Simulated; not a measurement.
InSb2S4Br (C2/m) from a database structure, relaxed with r2SCAN+rVV10. It is monoclinic, C2/m (No. 12); a = 20.214 Å, b = 3.867 Å, c = 11.743 Å, β = 119.5° in the conventional setting, 24.97 Å³ an atom. In is surrounded by 4 S at 2.55–2.60 Å and 2 Br at 2.82 Å; Sb is surrounded by 5 S at 2.48–2.87 Å; Sb is surrounded by 3 S at 2.49–2.58 Å; S is surrounded by 3 Sb at 2.48–2.87 Å; S is surrounded by 3 Sb at 2.49–2.67 Å; S is surrounded by 3 In at 2.55–2.59 Å; S is surrounded by 2 Sb at 2.58 Å and 1 In at 2.60 Å; Br is surrounded by 2 In at 2.82 Å.

```
CELL_PARAMETERS angstrom
10.10687 -1.93338 0.07465
10.10687 1.93338 0.07465
-5.85621 0.00000 10.17850
ATOMIC_POSITIONS crystal
In 0.33663 0.33663 0.56709
In 0.66337 0.66337 0.43291
Sb 0.70614 0.70614 0.09805
Sb 0.04744 0.04744 0.78325
Sb 0.95256 0.95256 0.21675
Sb 0.29386 0.29386 0.90195
S 0.31947 0.31947 0.13143
S 0.89767 0.89767 0.97523
S 0.78725 0.78725 0.65129
S 0.46415 0.46415 0.78778
S 0.21275 0.21275 0.34871
S 0.53585 0.53585 0.21222
S 0.68053 0.68053 0.86857
S 0.10233 0.10233 0.02477
Br 0.10349 0.10349 0.53228
Br 0.89651 0.89651 0.46772
```

3 runs of a PAW code on this cell differ in the functional (and in the settings that go with it). Levels are in eV from each run's valence top; v1 is the last filled band, c1 the first empty one.

Run A, mean stress +0.9 GPa (compression positive):

| point | v4 | v3 | v2 | v1 | c1 | c2 |
| --- | --- | --- | --- | --- | --- | --- |
| Γ | -0.63 | -0.33 | -0.19 | -0.09 | 2.07 | 2.08 |
| C | -0.97 | -0.92 | -0.80 | -0.38 | 2.53 | 2.71 |
| Y₂ | -0.53 | -0.49 | -0.21 | -0.20 | 1.79 | 2.12 |
| M₂ | -0.67 | -0.36 | -0.25 | -0.16 | 1.82 | 1.95 |

Run B, mean stress 0.0 GPa (compression positive):

| point | v4 | v3 | v2 | v1 | c1 | c2 |
| --- | --- | --- | --- | --- | --- | --- |
| Γ | -0.74 | -0.33 | -0.23 | -0.11 | 3.12 | 3.13 |
| C | -1.11 | -1.03 | -0.90 | -0.43 | 3.61 | 3.86 |
| Y₂ | -0.58 | -0.57 | -0.22 | -0.21 | 2.84 | 3.22 |
| M₂ | -0.74 | -0.36 | -0.33 | -0.18 | 2.89 | 3.01 |

Run C, mean stress +0.1 GPa (compression positive):

| point | v4 | v3 | v2 | v1 | c1 | c2 |
| --- | --- | --- | --- | --- | --- | --- |
| Γ | -0.70 | -0.32 | -0.21 | -0.10 | 2.48 | 2.48 |
| C | -1.07 | -0.99 | -0.87 | -0.41 | 2.95 | 3.19 |
| Y₂ | -0.54 | -0.54 | -0.21 | -0.21 | 2.19 | 2.56 |
| M₂ | -0.71 | -0.36 | -0.30 | -0.17 | 2.24 | 2.37 |

**Question.** Match the runs to r2SCAN, HSE06, PBE0.

**Answer.** A is r2SCAN, B is PBE0, C is HSE06. In order of the gap: r2SCAN 1.78, HSE06 2.19, PBE0 2.83 eV.

Spin-unpolarised throughout; all numbers are computed.

No spin-orbit coupling is included; it can move band edges with weight on the heavy atoms by tenths of an eV.

The program warns that its thresholds are loose for a hybrid's stress.

The meshes of the hybrids are coarse, so their gaps aren't converged to the digits shown.

Timing: 6 timed runs behind this (inputs of 16 atoms) took 31 s to 4.4 min of wall time each (median 54 s), on one NVIDIA H100 GPU, with 2 threads of AMD EPYC 7R13 (Zen 3). For example: PBE band structure, 31 s; r2SCAN single point, 40 s; r2SCAN+rVV10 relaxation, 56 s; HSE06 single point, 3.6 min; PBE0 single point, 4.4 min. The times give a sense of scale, and aren't a controlled comparison. The hosts were shared, and the program was a development build.
